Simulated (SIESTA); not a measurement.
**ReSe2 under changes of volume**

One of the cells (20.683 Å³/atom); the others are scaled copies at fixed shape and fractional positions:

```xyz
12
Lattice="6.6065 0.0000 0.0000 -3.2505 5.8811 0.0000 -1.7332 -1.2021 6.3880" Properties=species:S:1:pos:R:3 pbc="T T T"
Re   -1.4743    3.4930    3.2304
Re    3.0970    1.1860    3.1576
Re    1.4531    3.4964    3.2342
Re    0.1697    1.1826    3.1537
Se   -3.2875    4.8131    1.8595
Se    4.9103   -0.1341    4.5284
Se   -3.3100    2.8169    4.9698
Se    4.9327    1.8621    1.4181
Se   -0.0416    2.8296    4.9647
Se    1.6643    1.8494    1.4232
Se    0.0158    4.8131    1.8595
Se    1.6070   -0.1341    4.5284
```

- Program: SIESTA 5.4.2
- Functional: PBE
- Potentials or basis: PseudoDojo 0.4 standard (PBE files)
- Basis: TZP (energy shift 0.002 Ry)
- Grid cutoff: 800 Ry
- Energy shift: 0.002 Ry
- k mesh: 4 × 4 × 3
- Occupations: fermi-dirac, width 0.05 eV
- Spin: no spin polarisation

```csv
volume (Å³/atom),energy over the lowest point (meV/atom),pressure (GPa),gap on the mesh (eV),largest force (eV/Å)
19.442,?,?,?,?
19.856,143.58,21.8,0.76,6.137
20.269,92.83,17.6,0.74,5.448
20.683,52.69,13.7,0.73,4.808
21.096,21.93,10.2,0.72,4.214
21.510,0.00,7.1,0.71,3.665
```

Problem. What does the run at 19.442 Å³/atom give?

Solution. Energy over the lowest point 205.96 meV/atom; pressure 26.6 GPa; gap on the mesh 0.77 eV; largest force 6.885 eV/Å.

Worked out: A Birch-Murnaghan fit of order 3 (a polynomial in V^(-2/3)) to the other rows has no minimum within the range. It gives 206.00 meV/atom at 19.442 Å³/atom, against the run's 205.96, and -dE/dV = 26.6 GPa, against 26.6. A straight line through the other rows of the gap, of slope -0.601 eV per unit of ln V, extrapolates to 0.77 eV, against the run's 0.77.

Energies are extrapolated to zero smearing.

Caveats: semicore shells carry a single zeta, which can move pressures by several GPa and volumes by a few percent; spin-orbit coupling is left out, which moves the levels of the heavy elements; an odd mesh through Γ misses points on the zone boundary, where band edges often lie; the basis of atomic orbitals isn't converged, which shifts pressures, moduli and gaps; forces of over 1 eV/Å show positions far from the minimum, so gaps and moduli don't describe the material at rest.

Time and hardware: 6 timed runs behind this (PBE single point; inputs of 12 atoms) took 4.7 to 5.5 min of wall time each (median 4.9 min), on one thread of Intel Xeon Platinum 8488C (Sapphire Rapids). Launch command of the longest: `siesta < ReSe2.fdf > ReSe2.out 2>&1`. The hosts were shared with other jobs.
